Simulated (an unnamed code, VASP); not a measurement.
This is a calculation of RbCl for VASP 6.6.1.

INCAR

```
  PREC = Accurate
  ENCUT = 520
  EDIFF = 1E-7
  ISMEAR = -1
  SIGMA = 0.05
  LREAL = F
  LASPH = T
  NELM = 80
  ALGO = Normal
  ISIF = 2
  LWAVE = F
  LCHARG = F
  GGA = PE
  NBANDS = 15
```

File KPOINTS:

```
regular mesh
0
Gamma
  7 7 7
```

POSCAR

```
RbCl
1.0
    3.9877655354      0.0000000000      0.0000000000
    0.0000000000      3.9877655354      0.0000000000
    0.0000000000      0.0000000000      3.9877655354
Rb Cl
1 1
Direct
    0.0000000000      0.0000000000      0.0000000000
    0.5000000000      0.5000000000      0.5000000000
```

Potentials or basis: VASP PAW PBE potentials, release 64 (Rb_sv, Cl).

Command:

```console
$ cat potpaw_PBE.64/Rb_sv/POTCAR potpaw_PBE.64/Cl/POTCAR > POTCAR
$ mpirun -np 1 vasp_std > vasp.out
```

Problem. Translate it to the unnamed code. Potentials there: unnamed-code PAW.

Solution. As run (the cutoff follows the program's own potentials):

input.yaml

```yaml
crystal:
  lattice:
    - [3.9877655354, 0.0, 0.0]
    - [0.0, 3.9877655354, 0.0]
    - [0.0, 0.0, 3.9877655354]
  atoms:
    - { symbol: Rb, position: [0.0, 0.0, 0.0] }
    - { symbol: Cl, position: [0.5, 0.5, 0.5] }
hamiltonian:
  xc: pbe
  pseudopotentials: { kind: paw }
kpoints:
  mp_grid: { grid: [7, 7, 7] }
scf:
  occupations: { method: fermi_dirac, width: 0.05 }
output:
  forces: true
  stress: true
  eigenvalues: true
```

Potentials or basis: unnamed-code PAW.

The run is started by

```sh
$ dft run input.yaml --threads 1 --pin off --max-ram 3584MiB --backend cpu --events-out ev --progress --plain --runs-dir out
```

Both were run:

|  | VASP | unnamed code | unnamed code less VASP |
| --- | --- | --- | --- |
| gap on the k mesh at the Fermi level (eV) | 4.82 | 4.82 | +0.001 |
| least direct gap on the mesh (eV) | 4.89 | 4.89 | +0.001 |
| pressure (GPa) | 0.2 | 0.2 | -0.01 |

Caveats: an odd mesh through Γ misses points on the zone boundary, where band edges often lie (VASP); odd divisions of the mesh miss points on the zone boundary, where band edges often lie, so the gap on the mesh can be too wide (unnamed code).

Run times:

|  | VASP | unnamed code |
| --- | --- | --- |
| wall time | not given | 1 s |
| run on | 1 core | 1 thread |
| processor | Intel Xeon Platinum 8559C (Emerald Rapids) | Intel Xeon at 2.3 GHz |
| launch command | `mpirun -np 1 vasp_std > vasp.out` | `dft run input.yaml --threads 1 --pin off --max-ram 3584MiB --backend cpu --events-out ev --progress --plain --runs-dir out` |

Each run was timed once on a host shared with other jobs, which can slow it. A time includes anything else that the run computed. The unnamed code was a development build.
